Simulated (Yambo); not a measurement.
# TaSeS (P3m1) in Yambo: further runs, part 2 of 3

Yambo 5.3.0. Earlier steps stand in the parts before.

### Step 4. Optical spectrum, PBEsol

Input file optics2.in:

```
optics
chi
tddft
Chimod= "ALDA"
% BndsRnXd
 1 | 38 |
%
NGsBlkXd= 1 Ry
% LongDrXd
 1 | 1 | 0 |
%
% QpntsRXd
 1 | 1 |
%
% EnRngeXd
 0 | 10 | eV
%
% DmRngeXd
 0.1 | 0.1 | eV
%
ETStpsXd= 200
FxcGRLc= 1 Ry
VXCRLvcs= 1 Ry
```

Input file scf.in:

```
&CONTROL
  calculation = 'scf'
  prefix = 'pwscf'
  outdir = './tmp'
  pseudo_dir = './pseudo'
/
&SYSTEM
  ibrav = 0
  nat = 3
  ntyp = 3
  ecutwfc = 86
  nbnd = 25
  occupations = 'smearing'
  smearing = 'fd'
  degauss = 0.00367493
  force_symmorphic = .true.
/
&ELECTRONS
  conv_thr = 6d-10
  electron_maxstep = 120
  mixing_beta = 0.5
/
ATOMIC_SPECIES
Ta   180.9479 Ta.upf
Se    78.9710 Se.upf
S     32.0600 S.upf
CELL_PARAMETERS angstrom
   3.4333277683    0.0000000000    0.0000000000
  -1.7166638842    2.9733490669    0.0000000000
   0.0000000000    0.0000000000    6.3999500000
ATOMIC_POSITIONS crystal
Ta     0.0000000000    0.0000000000    0.0105970000
Se     0.6666666667    0.3333333333    0.7439080000
S      0.3333333333    0.6666666667    0.2454950000
K_POINTS automatic
12 12 6 0 0 0
```

Input file nscf.in:

```
&CONTROL
  calculation = 'nscf'
  prefix = 'pwscf'
  outdir = './tmp'
  pseudo_dir = './pseudo'
/
&SYSTEM
  ibrav = 0
  nat = 3
  ntyp = 3
  ecutwfc = 86
  nbnd = 38
  occupations = 'smearing'
  smearing = 'fd'
  degauss = 0.00367493
  force_symmorphic = .true.
/
&ELECTRONS
  conv_thr = 1d-08
  diago_full_acc = .true.
  diago_thr_init = 1d-06
/
ATOMIC_SPECIES
Ta   180.9479 Ta.upf
Se    78.9710 Se.upf
S     32.0600 S.upf
CELL_PARAMETERS angstrom
   3.4333277683    0.0000000000    0.0000000000
  -1.7166638842    2.9733490669    0.0000000000
   0.0000000000    0.0000000000    6.3999500000
ATOMIC_POSITIONS crystal
Ta     0.0000000000    0.0000000000    0.0105970000
Se     0.6666666667    0.3333333333    0.7439080000
S      0.3333333333    0.6666666667    0.2454950000
K_POINTS automatic
9 9 6 0 0 0
```

Potentials or basis: PseudoDojo 0.4.1 SR PBEsol standard.

Launch:

```console
$ OMP_NUM_THREADS=1 pw.x -in scf.in > scf.out
$ OMP_NUM_THREADS=1 pw.x -in nscf.in > nscf.out
$ cd tmp/pwscf.save; p2y; mv SAVE ../..; cd ../..
$ OMP_NUM_THREADS=1 yambo
$ OMP_NUM_THREADS=1 yambo -F optics2.in -J optics2 -C optics2_out
```

Yambo's report:

```text
[... sections 02.01 to 02.04 as in the set-up run ...]

[... 5 lines left out ...]
  [X] Bosonic    Temperature                        :  0.258606E-1   300.100    [eV K]
  [X] Finite Temperature mode                       : yes
  [X] El. density                                   :  0.53571E+24 [cm-3]
  [X] Fermi Level                                   :  10.32832 [eV]

  [X] === Gaps and Widths ===
  [X] Conduction Band Min                           :  10.32832 [eV]
  [X] Valence Band Max                              :  10.32832 [eV]
  [X] Filled Bands                                  :  17
  [X] Metallic Bands                                :  18  20
  [X] Empty Bands                                   :   21   38

  [X] === Metallic Characters ===
  [X] N of el / N of met el                         :  35.00000   0.99437
  [X] Average metallic occ.                         :  0.082864

  [WARNING] [X] Metallic system

 [03] Transferred momenta grid and indexing
 ==========================================

 IBZ Q-points                                      :   62
 BZ  Q-points                                      :   486

 K/Q-points units:
 rlu = crystal or reduced units; cc = cartesian coordinates; iku = interal k-units

 Q [ 1]         [rlu]:  0.000000  0.000000  0.000000
 Q [ 2]         [rlu]:  0.000000  0.000000  0.166667
 Q [ 3]         [rlu]:  0.000000  0.000000  0.333333
 Q [ 4]         [rlu]:  0.000000  0.000000 -0.500000
 Q [ 5]         [rlu]: -0.90775E-17  0.11111       0.0000
 Q [ 6]         [rlu]: -0.90775E-17  0.11111      0.16667
 Q [ 7]         [rlu]: -0.90775E-17  0.11111      0.33333
 Q [ 8]         [rlu]: -0.90775E-17  0.11111     -0.50000
 Q [ 9]         [rlu]: -0.18155E-16  0.22222       0.0000
 Q [10]         [rlu]: -0.18155E-16  0.22222      0.16667
 Q [11]         [rlu]: -0.18155E-16  0.22222      0.33333
 Q [12]         [rlu]: -0.18155E-16  0.22222     -0.50000
 Q [13]         [rlu]: -0.27233E-16  0.33333       0.0000
 Q [14]         [rlu]: -0.27233E-16  0.33333      0.16667
 Q [15]         [rlu]: -0.27233E-16  0.33333      0.33333
[... 33 lines left out ...]
 Q [49]         [rlu]:  0.90775E-17 -0.11111      0.16667
 Q [50]         [rlu]:  0.90775E-17 -0.11111      0.33333

 Remaining 12 points informations can be written running with -fatlog

 [04] Dipoles
 ============

  [04.01] Setup: observables and procedures
  =========================================

  [WARNING] [x,Vnl] slows the Dipoles computation. To neglect it rename the ns.kb_pp file
  [WF-Oscillators/G space/Transverse up loader] Normalization (few states)  min/max  :  0.22518E-16   1.0000

  [WR./optics2//ndb.dipoles]------------------------------------------------------
   Brillouin Zone Q/K grids (IBZ/BZ)                :    62   486    62   486
   RL vectors                                       :   7245 [WF]
   Fragmentation                                    : yes
   Electronic Temperature                           :  300.1000 [K]
   Bosonic    Temperature                           :  300.1000 [K]
   DIP band range                                   :    1   38
   DIP band range limits                            :  20  18
   DIP e/h energy range                             : -1.000000 -1.000000 [eV]
   RL vectors in the sum                            :   7245
   [r,Vnl] included                                 : yes
   Bands ordered                                    : yes
   Direct v evaluation                              : no
   Approach used                                    : G-space v
   Dipoles computed                                 : R V P [G-space]
   Wavefunctions                                    : Perdew, Burke & Ernzerhof SOL(X)+Perdew, Burke & Ernzerhof SOL(C)

  [WARNING] [r,Vnl^pseudo] included in position and velocity dipoles.

  [WARNING] In case H contains other non local terms, these are neglected

 [05] Optics
 ===========

 [xc] Functional : Perdew, Burke & Ernzerhof SOL(X)+Perdew, Burke & Ernzerhof SOL(C)
 [xc] LIBXC used to calculate xc functional
  PP Number of Atomic Species                      :  3
  NLCC RL compoments                               :   47573
 [X-CG] R(p) Tot o/o(of R):   20050  180525     100

 [WARNING] The system is a metal but Drude term not included.
```

o-optics2.eps_q1_inv_alda_dyson:

```text
# Absorption @ Q(1):  0.707106781     0.707106781      0.00000000    [q->0 direction]
#
# [ X ] Hartree size                              :   5
# [GEN] GF Energies                               : Perdew, Burke & Ernzerhof SOL(X)+Perdew, Burke & Ernzerhof SOL(C)
# [GEN] Green`s Function                          : Retarded
#
# [GEN] Gauge                                     : Length
# [GEN] [r,Vnl] included                          : yes
#
#    E[1] [eV]          Im(eps)            Re(eps)            Im(eps_o)          Re(eps_o)
#
        0.000000           0.90101E-16        67.38613           0.90101E-16        67.38613
        0.050251           3.150249           67.89877           3.150249           67.89877
        0.100503           6.934972           69.37915           6.934972           69.37915
        0.150754           12.13389           71.43522           12.13389           71.43522
        0.201005           19.01939           72.83893           19.01939           72.83893
        0.251256           25.97162           73.60129           25.97162           73.60129
[... 192 lines left out ...]
        9.949749           3.452425          -1.034577           3.452425          -1.034577
        10.00000           3.383135          -0.837218           3.383135          -0.837218
#
```

Run time: 3 min. Hardware: 1 thread of Intel Xeon 6975P-C (Granite Rapids), shared host; peak memory 0.89 GiB.

What came out:

```
Band gap on the k mesh, mean-field level : none (metal or under the smearing width)
```

Dielectric function (along the field direction of the input):
```csv
energy (eV),real part,imaginary part
0.25,73.60,25.97
0.75,1.78,16.64
1.26,-12.97,21.42
1.76,0.37,7.07
2.26,3.39,3.74
2.81,6.10,4.36
3.32,6.91,4.16
3.82,5.76,5.75
4.32,6.86,6.86
4.82,7.33,7.90
5.38,4.17,9.19
5.88,1.95,9.39
6.38,-0.70,11.18
6.88,-2.42,6.84
7.39,-1.50,5.50
7.94,-1.62,4.97
8.44,-1.23,3.66
8.94,-1.03,3.57
9.45,-0.88,3.52
10.00,-0.84,3.38
```

Caveat: the LDA kernel is used on GGA states, which is inconsistent by a few percent; the intraband (Drude) term of the metal is left out; the ground state has no gap, which makes the many-body step unreliable; spectra need much finer meshes, so this one isn't converged; these spectra lack excitons. The run has no spin-orbit coupling, so splittings on Ta are missing.

### Step 5. Optical spectrum, PBEsol

Input file optics3.in:

```
optics
chi
Chimod= "IP"
% BndsRnXd
 1 | 38 |
%
% LongDrXd
 1 | 0 | 0 |
%
% QpntsRXd
 1 | 1 |
%
% EnRngeXd
 0 | 15 | eV
%
% DmRngeXd
 0.3 | 0.3 | eV
%
ETStpsXd= 300
```

scf.in is that of step 4.

nscf.in is that of step 4.

Potentials or basis: PseudoDojo 0.4.1 SR PBEsol standard.

Launch:

```console
$ OMP_NUM_THREADS=1 pw.x -in scf.in > scf.out
$ OMP_NUM_THREADS=1 pw.x -in nscf.in > nscf.out
$ cd tmp/pwscf.save; p2y; mv SAVE ../..; cd ../..
$ OMP_NUM_THREADS=1 yambo
$ OMP_NUM_THREADS=1 yambo -F optics3.in -J optics3 -C optics3_out
```

Yambo's report:

```text
[... sections 02.01 to 02.04 as in the set-up run ...]

  [02.05] Energies & Occupations
  ==============================

  [X] === General ===
  [X] Electronic Temperature                        :  0.258606E-1   300.100    [eV K]
  [X] Bosonic    Temperature                        :  0.258606E-1   300.100    [eV K]
  [X] Finite Temperature mode                       : yes
  [X] El. density                                   :  0.53571E+24 [cm-3]
  [X] Fermi Level                                   :  10.32832 [eV]

  [X] === Gaps and Widths ===
  [X] Conduction Band Min                           :  10.32832 [eV]
  [X] Valence Band Max                              :  10.32832 [eV]
  [X] Filled Bands                                  :  17
  [X] Metallic Bands                                :  18  20
  [X] Empty Bands                                   :   21   38

  [X] === Metallic Characters ===
  [X] N of el / N of met el                         :  35.00000   0.99437
  [X] Average metallic occ.                         :  0.082864
[... 62 lines left out ...]

 Remaining 12 points informations can be written running with -fatlog

 [04] Dipoles
 ============

  [04.01] Setup: observables and procedures
  =========================================

  [WARNING] [x,Vnl] slows the Dipoles computation. To neglect it rename the ns.kb_pp file
  [WF-Oscillators/G space/Transverse up loader] Normalization (few states)  min/max  :  0.22518E-16   1.0000

  [WR./optics3//ndb.dipoles]------------------------------------------------------
   Brillouin Zone Q/K grids (IBZ/BZ)                :    62   486    62   486
   RL vectors                                       :   7245 [WF]
   Fragmentation                                    : yes
   Electronic Temperature                           :  300.1000 [K]
   Bosonic    Temperature                           :  300.1000 [K]
   DIP band range                                   :    1   38
   DIP band range limits                            :  20  18
   DIP e/h energy range                             : -1.000000 -1.000000 [eV]
   RL vectors in the sum                            :   7245
   [r,Vnl] included                                 : yes
   Bands ordered                                    : yes
   Direct v evaluation                              : no
   Approach used                                    : G-space v
   Dipoles computed                                 : R V P [G-space]
   Wavefunctions                                    : Perdew, Burke & Ernzerhof SOL(X)+Perdew, Burke & Ernzerhof SOL(C)

  [WARNING] [r,Vnl^pseudo] included in position and velocity dipoles.

  [WARNING] In case H contains other non local terms, these are neglected

 [05] Optics
 ===========

 [X-CG] R(p) Tot o/o(of R):   20050  180525     100

 [WARNING] The system is a metal but Drude term not included.
```

It took 2.9 min on 1 thread of Intel Xeon 6975P-C (Granite Rapids), shared host; peak memory 0.3 GiB.

What came out:

* Band gap on the k mesh, mean-field level: none (metal or under the smearing width)

Dielectric function (along the field direction of the input):
```tsv
energy (eV)	real part	imaginary part
0.25	47.34	21.23
1.00	7.66	21.40
1.76	1.55	7.80
2.56	5.01	4.81
3.31	6.05	5.06
4.11	6.19	5.93
4.87	6.26	8.05
5.67	2.88	9.28
6.42	-0.10	9.12
7.22	-1.18	5.94
7.98	-1.06	4.79
8.78	-0.70	4.04
9.53	-0.72	3.72
10.33	-1.12	3.34
11.09	-0.97	2.69
11.89	-0.75	2.39
12.64	-0.92	2.34
13.44	-0.95	1.95
14.20	-0.96	1.61
15.00	-0.90	1.31
```

Caveat: the intraband (Drude) term of the metal is left out; the ground state has no gap, which makes the many-body step unreliable; spectra need much finer meshes, so this one isn't converged; independent-particle spectra lack excitons. Spin-orbit coupling is left out, which matters for the levels of Ta.

### Step 6. Optical spectrum, PBEsol

Input file optics4.in:

```
optics
chi
Chimod= "HARTREE"
% BndsRnXd
 1 | 38 |
%
NGsBlkXd= 1 Ry
% LongDrXd
 0 | 0 | 1 |
%
% QpntsRXd
 1 | 1 |
%
% EnRngeXd
 0 | 20 | eV
%
% DmRngeXd
 0.3 | 0.3 | eV
%
ETStpsXd= 150
```

scf.in is that of step 5.

nscf.in is that of step 5.

Potentials or basis: PseudoDojo 0.4.1 SR PBEsol standard.

Launch:

```console
$ OMP_NUM_THREADS=1 pw.x -in scf.in > scf.out
$ OMP_NUM_THREADS=1 pw.x -in nscf.in > nscf.out
$ cd tmp/pwscf.save; p2y; mv SAVE ../..; cd ../..
$ OMP_NUM_THREADS=1 yambo
$ OMP_NUM_THREADS=1 yambo -F optics4.in -J optics4 -C optics4_out
```

Yambo's report:

```text
[... sections 02.01 to 02.04 as in the set-up run ...]

  [02.05] Energies & Occupations
  ==============================

  [X] === General ===
  [X] Electronic Temperature                        :  0.258606E-1   300.100    [eV K]
  [X] Bosonic    Temperature                        :  0.258606E-1   300.100    [eV K]
  [X] Finite Temperature mode                       : yes
  [X] El. density                                   :  0.53571E+24 [cm-3]
  [X] Fermi Level                                   :  10.32832 [eV]

  [X] === Gaps and Widths ===
  [X] Conduction Band Min                           :  10.32832 [eV]
  [X] Valence Band Max                              :  10.32832 [eV]
  [X] Filled Bands                                  :  17
  [X] Metallic Bands                                :  18  20
  [X] Empty Bands                                   :   21   38

  [X] === Metallic Characters ===
  [X] N of el / N of met el                         :  35.00000   0.99437
  [X] Average metallic occ.                         :  0.082864
[... 62 lines left out ...]

 Remaining 12 points informations can be written running with -fatlog

 [04] Dipoles
 ============

  [04.01] Setup: observables and procedures
  =========================================

  [WARNING] [x,Vnl] slows the Dipoles computation. To neglect it rename the ns.kb_pp file
  [WF-Oscillators/G space/Transverse up loader] Normalization (few states)  min/max  :  0.22518E-16   1.0000

  [WR./optics4//ndb.dipoles]------------------------------------------------------
   Brillouin Zone Q/K grids (IBZ/BZ)                :    62   486    62   486
   RL vectors                                       :   7245 [WF]
   Fragmentation                                    : yes
   Electronic Temperature                           :  300.1000 [K]
   Bosonic    Temperature                           :  300.1000 [K]
   DIP band range                                   :    1   38
   DIP band range limits                            :  20  18
   DIP e/h energy range                             : -1.000000 -1.000000 [eV]
   RL vectors in the sum                            :   7245
   [r,Vnl] included                                 : yes
   Bands ordered                                    : yes
   Direct v evaluation                              : no
   Approach used                                    : G-space v
   Dipoles computed                                 : R V P [G-space]
   Wavefunctions                                    : Perdew, Burke & Ernzerhof SOL(X)+Perdew, Burke & Ernzerhof SOL(C)

  [WARNING] [r,Vnl^pseudo] included in position and velocity dipoles.

  [WARNING] In case H contains other non local terms, these are neglected

 [05] Optics
 ===========

 [X-CG] R(p) Tot o/o(of R):   20050  180525     100

 [WARNING] The system is a metal but Drude term not included.
```

It took 3 min on 1 thread of Intel Xeon 6975P-C (Granite Rapids), shared host; peak memory 0.89 GiB.

What came out:

| Quantity | Value |
| --- | --- |
| Band gap on the k mesh, mean-field level | none (metal or under the smearing width) |

Dielectric function (along the field direction of the input):
```tsv
energy (eV)	real part	imaginary part
0.27	6.58	0.14
0.94	7.06	0.92
1.61	5.62	2.34
2.28	5.19	1.98
2.95	4.97	2.22
3.62	4.69	1.85
4.30	4.94	2.10
4.97	4.95	2.59
5.64	4.76	2.93
6.31	4.45	3.19
6.98	4.35	3.32
7.65	4.53	3.74
8.32	3.96	4.72
8.99	3.82	5.29
9.66	2.56	6.45
10.47	0.51	6.15
11.14	-1.05	5.36
11.81	-1.51	3.57
12.48	-1.03	2.77
13.15	-0.77	2.56
13.83	-0.97	2.37
14.50	-0.82	1.75
15.17	-0.67	1.59
15.84	-0.67	1.38
16.51	-0.49	1.14
17.18	-0.38	1.07
17.85	-0.39	1.02
18.52	-0.35	0.81
19.19	-0.30	0.71
20.00	-0.21	0.53
```

Caveat: the intraband (Drude) term of the metal is left out; the ground state has no gap, which makes the many-body step unreliable; spectra need much finer meshes, so this one isn't converged; these spectra lack excitons.

[end of part 2 of 3]
